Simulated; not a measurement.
# ZrTiN2 (P4/mmm) in the unnamed code: further runs

The runs below take ZrTiN2 through relaxation of cell and atoms, single point, with HSE06, PBE0.

All numbers are computed with the unnamed code; they aren't measurements. Logs are shortened: lines on timing, memory, paths and dates and some standing lists are left out, and cuts for length are marked.

**1. The structure**

The structure is tetragonal, space group P4/mmm (No. 123). Conventional cell: a = 3.159 Å, b = 3.159 Å, c = 4.460 Å, α = 90.00°, β = 90.00°, γ = 90.00°. Zr (site symmetry 4/mmm) has 6 N at 2.23 Å as nearest neighbours. Ti (site symmetry 4/mmm) has 6 N at 2.23 Å as nearest neighbours. Around N (site symmetry 4/mmm) lie 2 Ti at 2.23 Å and 4 Zr at 2.23 Å. N (site symmetry 4/mmm) is surrounded by 2 Zr at 2.23 Å and 4 Ti at 2.23 Å.

The cell comes from a database or a generator and needn't be the stable form of this composition.

**2. Relaxation of cell and atoms, HSE06**

File input:

```
crystal:
  lattice:
    - [3.158743, 0.0, 0.0]
    - [0.0, 3.158743, 0.0]
    - [0.0, 0.0, 4.459663]
  atoms:
    - { symbol: Zr, position: [0.0, 0.0, 0.0] }
    - { symbol: Ti, position: [0.5, 0.5, 0.5] }
    - { symbol: "N", position: [0.5, 0.5, 0.0] }
    - { symbol: "N", position: [0.0, 0.0, 0.5] }
hamiltonian:
  xc: hse06
  pseudopotentials: { kind: paw }
kpoints:
  mp_grid: { grid: [6, 6, 4] }
scf:
  occupations: { method: fermi_dirac, width: 0.05 }
output:
  forces: true
  stress: true
  eigenvalues: true
relax:
  f_tol: 0.01
  max_steps: 40
  cell: { stress_tol: 0.05 }
```

Potentials or basis: unnamed-code PAW.

Standard output:

```text
GPUs: using 1 of 1 available (devices: 1).
Engine: dft, x86_64-unknown-linux-gnu
Pseudopotentials: kind: paw
Pseudopotential: Zr, paw, valence charge 12, recommended cutoff 420 eV (normal), Zr.paw
Pseudopotential: Ti, paw, valence charge 12, recommended cutoff 420 eV (normal), Ti.paw
Pseudopotential: N, paw, valence charge 5, recommended cutoff 420 eV (normal), N.paw
Functional definition: HSE06
  parameter a = 0.25
  parameter omega = 0.11/bohr
  exchange = pbe_x - a*pbe_x_sr(omega) + a*exact_x_sr(omega)
  correlation = pbe_c
device memory: the entry about to start is reckoned to put 0.6 GiB on a device that reports 63.0 GiB free (of which the cap on the GPU budget leaves the run 18.0 GiB)
GPU FFT provider: cuFFT
GPU libraries: cuBLAS 13.8.2, cuFFT 12.4.0, cuSOLVER 12.3.4
Crystal: 4 atoms, lattice volume = 44.497 Å³
Basis set: ecut = 420 eV, 855 PW (Γ), exchange–correlation on 48×48×60 points (8 copies of the dense FFT grid, shifted against one another)
Bands: 21, of which v1, the nominal top of the filled ones, is band 17 counted from 1 (16 counted from 0)
Symmetry: 16 space group operations
Space group: P4/mmm (ITA 123), of the structure as read, at distance tolerance 3.5e-5 Å
k-points: 30 of 144
Non-local potential: Zr, projectors of the file, l = 0: 3, l = 1: 2, l = 2: 2, l = 3: 2
Non-local potential: Ti, projectors of the file, l = 0: 3, l = 1: 2, l = 2: 3, l = 3: 1
Non-local potential: N, projectors of the file, l = 0: 2, l = 1: 2, l = 2: 1
PAW form: soft (Blöchl's): semilocal exchange-correlation on the pseudo side does not see the compensation charge
PAW frozen core: Zr, regenerated for the run's functional, and the local potential with it (the file was generated under x = pbe(κ = 0.804, μ = 0.2195149727645171), c = pbe(β = 0.06672455060314922))
PAW frozen core: Ti, regenerated for the run's functional, and the local potential with it (the file was generated under x = pbe(κ = 0.804, μ = 0.2195149727645171), c = pbe(β = 0.06672455060314922))
PAW frozen core: N, regenerated for the run's functional, and the local potential with it (the file was generated under x = pbe(κ = 0.804, μ = 0.2195149727645171), c = pbe(β = 0.06672455060314922))
PAW one-centre angular grid: Zr, 590 points (default); XC on 64 Gauss nodes
PAW one-centre angular grid: Ti, 590 points (default); XC on 64 Gauss nodes
PAW one-centre angular grid: N, 110 points (default); XC on 64 Gauss nodes
Initial density: superposition of atomic densities (neutral atoms: chi_scale 0, normalization atom), corrected by the library's trained network
Initial wavefunctions: pseudopotential atomic-orbital guess
GPU buffer pool allocated for 17280 grid points (all kernels)
GPU transforms: local potential and band sums: pruned to the plane-wave sphere, on 24×24×30
Functional: x = pbe(κ = 0.804, μ = 0.2195149727645171), c = pbe(β = 0.06672455060314922), warm-up for x = pbe(κ = 0.804, μ = 0.2195149727645171) + 0.25 (exact − pbe) at short range (hse, ω = 0.20786987370883472 Å⁻¹), c = pbe(β = 0.06672455060314922); HSE06 as pw.x's `hse` composes it (authors' and Libxc's form: `xc: wpbeh`)
SCF iter   1: F=—  HF=-7458.137759 eV  |F-HF|=—  |Δ(HF+E_count)|=         —  Δρ=4.98e-3  dr2=2.18e-2  ethr=1.77e-3  ⟨swp⟩=5.0  Hψ=2573  notcnv=0
preconditioner: auto → Kerker (q_TF=auto, 2.609 Å⁻¹)  [metal: Δε(μ)=0.053 eV  Ē_g=8.263 eV  σ=0.050 eV  W_gap=0.24  n_scr=14 (ndim 8)  ℏωp=23.6 eV  f_vac=0.000  D(μ)=2.05/eV (n_scr^D=20)]
SCF iter   2: F=—  HF=-7458.136424 eV  |F-HF|=—  |Δ(HF+E_count)|=   1.34e-3  Δρ=2.32e-3  dr2=5.65e-3  ethr=6.42e-5  ⟨swp⟩=4.2  Hψ=1423  notcnv=0  defer=3
iter 3 solved again at ethr=5.13e-7 eV; its pass at ethr=1.66e-5 eV (dr2=1.74e-4 eV) is discarded
SCF iter   3: F=—  HF=-7458.135970 eV  |F-HF|=—  |Δ(HF+E_count)|=   4.53e-4  Δρ=6.78e-4  dr2=1.79e-4  ethr=5.13e-7  ⟨swp⟩=3.5  Hψ=2783  notcnv=0  defer=1
SCF iter   4: F=—  HF=-7458.135949 eV  |F-HF|=—  |Δ(HF+E_count)|=   2.17e-5  Δρ=2.34e-4  dr2=4.41e-5  ethr=5.13e-7  ⟨swp⟩=4.3  Hψ=1443  notcnv=0
SCF iter   5: F=—  HF=-7458.135941 eV  |F-HF|=—  |Δ(HF+E_count)|=   7.16e-6  Δρ=1.05e-4  dr2=1.11e-5  ethr=1.30e-7  ⟨swp⟩=2.7  Hψ=1181  notcnv=0
SCF iter   6: F=—  HF=-7458.135940 eV  |F-HF|=—  |Δ(HF+E_count)|=   1.28e-6  Δρ=2.20e-5  dr2=2.45e-7  ethr=3.27e-8  ⟨swp⟩=4.3  Hψ=1330  notcnv=0
SCF iter   7: F=—  HF=-7458.135940 eV  |F-HF|=—  |Δ(HF+E_count)|=   2.39e-9  Δρ=4.95e-6  dr2=1.04e-8  ethr=7.21e-10  ⟨swp⟩=4.3  Hψ=1701  notcnv=0
SCF iter   8: F=—  HF=-7458.135940 eV  |F-HF|=—  |Δ(HF+E_count)|=  4.73e-11  Δρ=1.34e-6  dr2=1.26e-9  ethr=3.05e-11  ⟨swp⟩=4.4  Hψ=1476  notcnv=0
SCF iter   9: F=—  HF=-7458.135940 eV  |F-HF|=—  |Δ(HF+E_count)|=  7.82e-11  Δρ=6.39e-7  dr2=3.13e-10  ethr=3.71e-12  ⟨swp⟩=3.7  Hψ=1286  notcnv=0
SCF iter  10: F=-7458.135940 eV  HF=-7458.135940 eV  |F-HF|=6.37e-12  |Δ(HF+E_count)|=  2.91e-11  Δρ=1.21e-7  dr2=6.80e-12  ethr=1.00e-12  ⟨swp⟩=4.0  Hψ=1274  notcnv=0
SCF 1 converged in 10 iterations: F = -7458.135940 eV  dr2 = 6.80e-12
[... 246 lines left out ...]
SCF iter   6: F=—  HF=-7459.741849 eV  |F-HF|=—  |Δ(HF+E_count)|=  9.97e-10  Δρ=6.60e-7  dr2=6.45e-9  ethr=1.34e-11  ⟨swp⟩=3.0  Hψ=1339  notcnv=0
SCF iter   7: F=—  HF=-7459.741849 eV  |F-HF|=—  |Δ(HF+E_count)|=   7.07e-8  Δρ=6.51e-6  dr2=1.62e-8  ethr=1.00e-12  ⟨swp⟩=5.6  Hψ=2615  notcnv=0
[... 27 lines left out ...]
SCF iter   2: F=-7459.741849 eV  HF=-7459.741849 eV  |F-HF|=5.46e-12  |Δ(HF+E_count)|=  1.27e-11  Δρ=1.92e-7  dr2=1.36e-11  ethr=1.00e-12  ⟨swp⟩=2.0  Hψ=1150  notcnv=0
SCF 17 converged in 2 iterations: F = -7459.741849 eV  dr2 = 1.36e-11
hybrid outer 1: dexx = +6.025e-12 eV, tail = 2.28e-11 eV
GPU FFT provider: cuFFT
GPU libraries: cuBLAS 13.8.2, cuFFT 12.4.0, cuSOLVER 12.3.4
GPU buffer pool allocated for 17280 grid points (all kernels)
GPU transforms: local potential and band sums: pruned to the plane-wave sphere, on 24×24×30
Exchange kernel: α = 0.2500, screened, ω = 0.2079 Å⁻¹, Wigner–Seitz truncation, v(0) = 1042.9955 eV·Å³, q-mesh 6×6×4, nearest image of the exchange supercell L = 17.62 Å, pair-density grid 15×15×24, without the augmentation charges, whose exchange is taken in its separable form by FFT convolution over the k-point mesh (sized by the pseudopotential files, 24×24×30 at the most), smooth part of the exact exchange by density-matrix convolution in up to 3.32 GiB of GPU memory as planned if the GPU has room (build and FFT work areas not counted)
Frozen-core exchange: fock
SCF iter   1: F=—  HF=-7459.741849 eV  |F-HF|=—  |Δ(HF+E_count)|=         —  Δρ=2.24e-7  dr2=8.62e-12  ethr=1.18e-12  ⟨swp⟩=14.6  Hψ=2226  notcnv=0
preconditioner: auto → Kerker (q_TF=auto, 2.624 Å⁻¹)  [metal: Δε(μ)=0.111 eV  Ē_g=10.136 eV  σ=0.050 eV  W_gap=0.44  n_scr=14 (ndim 8)  ℏωp=24.0 eV  f_vac=0.000  D(μ)=1.16/eV (n_scr^D=6)]
SCF iter   2: F=-7459.741849 eV  HF=-7459.741849 eV  |F-HF|=9.09e-13  |Δ(HF+E_count)|=  2.73e-12  Δρ=1.20e-7  dr2=2.98e-12  ethr=1.00e-12  ⟨swp⟩=2.0  Hψ=1150  notcnv=0
SCF 18 converged in 2 iterations: F = -7459.741849 eV  dr2 = 2.98e-12
  Residual-converged pass: ⟨swp⟩=2.5  Hψ=1155  notcnv=0  max |occ|·‖R‖ = 1.3e-7 eV (tolerance 1.3e-7 eV)  dr2=2.88e-12  dr2_onsite=3.87e-13  max |Δocc| = 2.1e-13
hybrid outer 2: dexx = +8.242e-13 eV, tail = 6.74e-12 eV, Δε = 2.42e-6 eV (about 3.51e-6 eV left of the loop's levels)
relax step   7: F+E_penalty+E_count = -7459.74184921 eV  Δ(F+E_penalty+E_count) = -3.638e-11 eV  max|allowed force component| = 1.651e-24 eV/Å  Δτ_max = 0.0000 Å  P = -0.001 GPa  Ω = 42.931 Å³  stress off target by 1.29e-3 GPa  SCF on the basis re-selected at this cell (its energy is not comparable with the rows above)  (4 SCF iters)
basis re-selected at this cell: Δ(F+E_penalty+E_count) = -3.638e-11 eV, ΔP = -0.001 GPa vs the last step (what re-selecting the basis moved, of the pressure what is left beyond the Pulay correction that the steps carried, after the strain that the cell walked since its last selection, with what the two solves' SCF thresholds leave and, on support functions, any second-order correction that the steps lacked; it is no measure of the basis error at this ecutwfc). This SCF's stress stands 1.29e-3 GPa from its target on what of the cell is left free (relax.cell.stress_tol is 5.00e-2 GPa) and its largest allowed force component is 1.65e-24 eV/Å (relax.f_tol is 1.00e-2 eV/Å): within both
hybrid SCF converged: 2 outer / 4 inner (+0 warm-up), last move |dexx| = 8.24e-13 eV, tail = 6.74e-12 eV
Stability not checked: this state was not tested for a lower state beside it, because the functional holds exact exchange (a hybrid, or Hartree-Fock), whose exchange loop this test does not read (fock_operator; see scf.lower_state_search)
Free energy (F): -7459.741849 eV
Frozen-core exchange: fock
Harris-Foulkes:  -7459.741849 eV  (|F-HF|=9.09e-13)
Internal energy: -7459.732083 eV  (E = F + TS)
E sigma→0 (E₀):  -7459.736966 eV
Entropy (-TS):   -0.009766 eV (-2.442 meV/atom)
Fermi energy:    17.652329 eV
--- Per-component energies (eV) ---
  E_band       = -182.960148
  E_kinetic    = 875.742684
  E_local      = -1410.623542  (includes V_loc(G=0)·N_el)
  E_nonlocal   = 168.834938
  E_hartree    = 502.342278
  E_xc         = -309.830169
  E_vxc        = -377.586357  (∫ρ·V_xc dr)
  E_exx        = -98.504824  (= α·E_x^exact, valence–valence)
  E_paw        = -4231.164854  (= ΣΔE_a)
  E_vpaw       = -247.003170  (= ΣTr[D̂ρ^β])
  E_aug_tail   = 0.000390  (compensation charges beyond the density's cutoff)
  E_ewald      = -2955.918653
  E_core_change = -0.610331  (= ΣΔE_core)
  E_smearing   = -0.009766  (= −TS)
  E_closure    = 0.000000  (closes the sum)
  Σ components = -7459.741849   (vs F -7459.741849, Δ=9.09e-13)
--- Forces (eV/Å), atoms counted from 1 ---
  atom   1  Zr    -0.00000000     0.00000000     0.00000000
  atom   2  Ti     0.00000000    -0.00000000     0.00000000
  atom   3  N      0.00000000    -0.00000000     0.00000000
  atom   4  N     -0.00000000     0.00000000     0.00000000
  max |Σ_I F_I| component: 5.95e-25 eV/Å
--- Stress (GPa, compression-positive) ---
       -0.000669       0.000000       0.000000
        0.000000      -0.000669       0.000000
        0.000000       0.000000      -0.001289
  P = ⅓ Tr σ = -0.0009 GPa (-0.009 kbar)
--- Band table (eV; the first three rows and the last of 30) ---
  k-point 0: bands = ["-45.3656", "-35.2994", "-20.0139", "-19.9337", "-19.9337", "-12.1905", "-11.7782", "-11.7782", "-1.3354", "-0.3807", "11.4145", "13.5762", "13.5762", "13.9082", "14.5124", "14.5124", "14.5770", "17.1098", "17.1098", "17.3222", "18.7562"]
  k-point 1: bands = ["-45.3655", "-35.2999", "-20.0107", "-19.9338", "-19.9338", "-12.2752", "-11.7795", "-11.7795", "-0.9362", "-0.1466", "10.7368", "12.3877", "13.4648", "13.4648", "13.9303", "13.9303", "14.2824", "16.6682", "18.2571", "18.2571", "18.8516"]
  k-point 2: bands = ["-45.3655", "-35.3003", "-20.0076", "-19.9336", "-19.9336", "-12.3575", "-11.7807", "-11.7807", "-0.5394", "0.1530", "10.2976", "10.6268", "13.3672", "13.3672", "13.5363", "13.5363", "15.1289", "15.5647", "18.9589", "19.3865", "19.3865"]
  k-point 29: bands = ["-45.3232", "-35.1314", "-20.1366", "-20.1366", "-19.9611", "-12.5277", "-12.5277", "-12.1333", "-0.3107", "0.8594", "10.7974", "10.7974", "11.1577", "11.1630", "12.2598", "12.2598", "18.2799", "18.2799", "19.6901", "19.6901", "20.2972"]
--- Relaxed structure (5 steps of the walk, 5 accepted, 2 SCFs on fresh bases) ---
  F+E_penalty+E_count = -7459.74184921 eV   max|allowed force component| = 1.651e-24 eV/Å   (the final SCF, on the basis selected at the relaxed cell)
  cell:  # Å, volume = 42.9308 Å³
    - [3.1219111764537746, 6.035507305615969e-34, 0.0]
    - [6.035507305615969e-34, 3.1219111764537746, 0.0]
    - [0.0, 0.0, 4.404820145643569]
  atoms:
    - { symbol: Zr, position: [5.637919708870794e-37, 9.591906303375887e-37, 0.0] }
    - { symbol: Ti, position: [0.5, 0.5, 0.5] }
    - { symbol: N, position: [0.5, 0.5, 0.0] }
    - { symbol: N, position: [-5.6360590092969086e-36, 9.480264328942803e-37, 0.5] }
```

It took 2.3 min on 1 × NVIDIA H100 80GB HBM3 with 2 threads of AMD EPYC 7R13 (Zen 3), shared host; peak memory 2.7 GiB.

Results:

| Quantity | Value |
| --- | --- |
| Free energy | -7459.7418 eV |
| Relaxed volume | 10.73 Å³/atom |
| Relaxed cell | a = 3.122 Å, b = 3.122 Å, c = 4.405 Å, α = 90.00°, β = 90.00°, γ = 90.00° |
| Space group after relaxing (to 0.05 Å) | P4/mmm (No. 123) |
| Energy gained by relaxing | 11.9 meV/atom |
| Ionic steps | 7 |
| Pressure after relaxing | 0.0 GPa |
| Band gap on the k mesh | none (metal or under the smearing width) |

The path:
```csv
step,energy change (eV),largest force (eV/Å),volume (Å³)
1,0.0000,0.0000,44.50
2,-0.0467,0.0000,42.47
3,-0.0503,0.0000,42.97
4,-0.0504,0.0000,42.95
5,-0.0475,0.0000,42.95
6,-0.0476,0.0000,42.93
7,-0.0476,0.0000,42.93
```

Final structure:
```
CELL_PARAMETERS angstrom
3.12191 0.00000 0.00000
0.00000 3.12191 0.00000
0.00000 0.00000 4.40482
ATOMIC_POSITIONS crystal
Zr 0.00000 0.00000 0.00000
Ti 0.50000 0.50000 0.50000
N 0.50000 0.50000 0.00000
N 0.00000 0.00000 0.50000
```

Levels at points of the mesh, in eV from the Fermi level:
```csv
k point,band 14,band 15,band 16,band 17,band 18,band 19,band 20,band 21
"(0.00, 0.00, 0.00)",-3.74,-3.14,-3.14,-3.08,-0.54,-0.54,-0.33,1.10
"(0.00, 0.00, -0.50)",-4.29,-4.12,-4.12,-2.52,-2.09,1.31,1.73,1.73
"(0.00, -0.50, 0.00)",-6.53,-5.90,-5.17,0.82,1.35,1.97,2.89,2.91
"(0.00, -0.50, -0.50)",-7.03,-6.29,-6.27,1.78,2.09,2.15,4.25,4.39
"(-0.50, -0.50, 0.00)",-3.93,-3.93,-3.75,-3.75,-3.54,2.20,2.64,2.77
"(-0.50, -0.50, -0.50)",-6.49,-5.39,-5.39,0.63,0.63,2.04,2.04,2.64
```

Caveat: the plane-wave basis is chosen anew once the cell has moved, so the energies of steps on either side of that aren't comparable; the pressure holds a Pulay correction of +0.4 GPa for the finite cutoff; the PAW data sets come from PBE, with cores solved anew for the run's functional, which leaves a small shift of forces and pressure.

**3. Single point, PBE0**

Changes to input since step 2:

```diff
@@ -11,3 +11,3 @@
 hamiltonian:
-  xc: hse06
+  xc: pbe0
   pseudopotentials: { kind: paw }
@@ -21,5 +21 @@
   eigenvalues: true
-relax:
-  f_tol: 0.01
-  max_steps: 40
-  cell: { stress_tol: 0.05 }
```

Potentials or basis: unnamed-code PAW.

Run time: 26 s. Hardware: 1 × NVIDIA H100 80GB HBM3 with 2 threads of AMD EPYC 7R13 (Zen 3), shared host; peak memory 2.6 GiB.

It converged, with:

| Quantity | Value |
| --- | --- |
| Free energy | -7459.6624 eV |
| Pressure | -9.5 GPa |
| Band gap on the k mesh | none (metal or under the smearing width) |

Stress tensor (GPa, compression positive):
```
-9.35  0.00  0.00
 0.00 -9.35  0.00
 0.00  0.00 -9.88
```

Levels at points of the mesh, in eV from the Fermi level:
| k point | band 13 | band 14 | band 15 | band 16 | band 17 | band 18 | band 19 | band 20 | band 21 |
| --- | --- | --- | --- | --- | --- | --- | --- | --- | --- |
| (0.00, 0.00, 0.00) | -4.43 | -4.04 | -3.43 | -3.43 | -3.41 | -0.81 | -0.81 | -0.45 | 1.39 |
| (0.00, 0.00, -0.50) | -4.57 | -4.57 | -4.45 | -4.45 | -2.78 | -2.35 | 1.59 | 2.00 | 2.00 |
| (0.00, -0.50, 0.00) | -7.05 | -6.80 | -6.14 | -5.53 | 1.06 | 1.58 | 2.25 | 3.13 | 3.13 |
| (0.00, -0.50, -0.50) | -7.29 | -7.24 | -6.52 | -6.49 | 2.04 | 2.37 | 2.39 | 4.44 | 4.59 |
| (-0.50, -0.50, 0.00) | -4.90 | -4.32 | -4.32 | -4.04 | -4.04 | -3.94 | 2.45 | 2.88 | 2.97 |
| (-0.50, -0.50, -0.50) | -6.75 | -6.73 | -5.79 | -5.79 | 0.84 | 0.84 | 2.27 | 2.27 | 2.89 |

Caveat: the pressure holds a Pulay correction of +0.3 GPa for the finite cutoff; the PAW data sets come from PBE, with cores solved anew for the run's functional, which leaves a small shift of forces and pressure; the thresholds are loose for stress.

**4. Relaxation of cell and atoms, PBE0**

Changes to input since step 3:

```diff
@@ -21 +21,5 @@
   eigenvalues: true
+relax:
+  f_tol: 0.01
+  max_steps: 40
+  cell: { stress_tol: 0.05 }
```

Wall time 2.2 min (1 × NVIDIA H100 80GB HBM3 with 2 threads of AMD EPYC 7R13 (Zen 3), shared host); peak memory 2.6 GiB.

It converged, with:

```
Free energy                            : -7459.7107 eV
Relaxed volume                         : 10.73 Å³/atom
Relaxed cell                           : a = 3.122 Å, b = 3.122 Å, c = 4.404 Å, α = 90.00°, β = 90.00°, γ = 90.00°
Space group after relaxing (to 0.05 Å) : P4/mmm (No. 123)
Energy gained by relaxing              : 12.1 meV/atom
Ionic steps                            : 7
Pressure after relaxing                : 0.0 GPa
Band gap on the k mesh                 : none (metal or under the smearing width)
```

Step by step:
| step | energy change (eV) | largest force (eV/Å) | volume (Å³) |
| --- | --- | --- | --- |
| 1 | 0.0000 | 0.0000 | 44.50 |
| 2 | -0.0474 | 0.0000 | 42.45 |
| 3 | -0.0512 | 0.0000 | 42.96 |
| 4 | -0.0512 | 0.0000 | 42.94 |
| 5 | -0.0483 | 0.0000 | 42.94 |
| 6 | -0.0484 | 0.0000 | 42.92 |
| 7 | -0.0483 | 0.0000 | 42.92 |

Final structure:
```yaml
crystal:
  lattice:
    - [3.12195, 0.00000, 0.00000]
    - [0.00000, 3.12195, 0.00000]
    - [0.00000, 0.00000, 4.40382]
  atoms:
    - { symbol: Zr, position: [0.00000, 0.00000, 0.00000] }
    - { symbol: Ti, position: [0.50000, 0.50000, 0.50000] }
    - { symbol: N, position: [0.50000, 0.50000, 0.00000] }
    - { symbol: N, position: [0.00000, 0.00000, 0.50000] }
```

Levels at points of the mesh, in eV from the Fermi level:
```
              k point  band 15  band 16  band 17  band 18  band 19  band 20
   (0.00, 0.00, 0.00)    -3.49    -3.49    -3.46    -0.84    -0.84    -0.47
  (0.00, 0.00, -0.50)    -4.51    -4.51    -2.90    -2.46     1.64     2.10
  (0.00, -0.50, 0.00)    -6.33    -5.59     1.10     1.64     2.34     3.22
 (0.00, -0.50, -0.50)    -6.72    -6.69     2.15     2.47     2.51     4.63
 (-0.50, -0.50, 0.00)    -4.34    -4.21    -4.21    -3.94     2.55     3.01
(-0.50, -0.50, -0.50)    -5.82    -5.82     0.88     0.88     2.35     2.35
```

Caveat: the plane-wave basis is chosen anew once the cell has moved, so the energies of steps on either side of that aren't comparable; the pressure holds a Pulay correction of +0.4 GPa for the finite cutoff; the PAW data sets come from PBE, with cores solved anew for the run's functional, which leaves a small shift of forces and pressure.

**5. Overview**

```csv
task,level,cell,gap on the mesh (eV),pressure (GPa),relaxed volume (Å³/atom)
relaxation of cell and atoms,HSE06,relaxed,none,0.0,10.73
single point,PBE0,as given,none,-9.5,-
relaxation of cell and atoms,PBE0,relaxed,none,0.0,10.73
```

Alike in all rows: potentials or basis unnamed-code PAW; no spin polarisation; k mesh 6 × 6 × 4; cutoff (eV) 420; smearing fermi-dirac 0.05 eV.

Caveats: the PAW data sets come from PBE, with cores solved anew for the run's functional, which leaves a small shift of forces and pressure; the plane-wave basis is chosen anew once the cell has moved, so the energies of steps on either side of that aren't comparable (some runs); the thresholds are loose for stress (some runs).

Absolute energies hang on the potentials; compare differences alone.
